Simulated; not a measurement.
Sensitivity of the gradients in BPO₄ to the input

Cell: an entry of the Crystallography Open Database (COD).

Space group P3_121 (No. 152); a = 4.4605, c = 9.9000 Å, γ = 120.00°.

```
site  Wyckoff  site symmetry       x       y       z
   B       3a            .2.  0.4638  0.0000  0.3333
   P       3b            .2.  0.4639  0.0000  0.8333
  O7       6c              1  0.4052  0.2820  0.8894
 O13       6c              1  0.4069  0.2715  0.3849
```

One atom of each set is listed.

Reference run. All values are calculated (DFT, PBE, plane waves and PAW, scalar-relativistic, 420 eV cutoff, Γ-centred 5×5×2 k-points, Fermi–Dirac smearing 0.02 eV), not measured.

Q: The input is changed as follows: `hamiltonian.dispersion`: not typed → d4; `basis.ecutwfc`: not typed → 22.0 Ry; `total_charge`: not typed → 1. What happens to V_zz (10²¹ V/m²) and η?

A: 

```csv
site,V_zz reference,η reference,V_zz changed,η changed
B,-0.21,0.37,-0.20,0.44
P,1.47,0.95,1.48,0.96
O7,12.90,0.28,11.18,0.17
O13,13.00,0.28,11.19,0.10
```

The largest change of V_zz is on O13, from 13.00 to 11.19. In per cent, |V_zz| changes by -14 to -13 on O (all sites that start above 2). Where |V_zz| stays above 0.1, η moves most on O13, from 0.28 to 0.10. The dispersion term itself leaves the density as it is. The changed cell holds a charge of +1 on a uniform background, so it isn't the neutral crystal. It has an odd number of electrons and no spin polarisation, so the extra carrier is shared by both spins and spread out, where a real one carries spin and can localise. The gap no longer holds the Fermi energy in the changed run, so its gradients also hang on the k-mesh and the smearing. SCF iterations: 7 and 9. New warnings: cutoff below recommended. In the changed run the cutoff of 299 eV lies below the one recommended for these PAW files, so its values aren't converged ones.

On the reference run: The calculated pressure of 10 GPa (PBE) comes partly from the unrelaxed atoms: it is 5.0 GPa once they are relaxed in the same cell. The largest force is 1.0 eV/Å, so the atoms aren't at the calculated equilibrium and relaxing them would move these values.

Time and hardware: 3 timed runs behind this (inputs of 18 atoms) took 29 s to 1.9 min of wall time each, on one thread of Arm Neoverse N1. Launch command: `dft run input.yaml --threads 1 --pin off --max-ram 3072MiB --backend cpu --events-out ev --progress --plain --runs-dir out`. The hosts were shared, so the times are rough. The program was a development build.
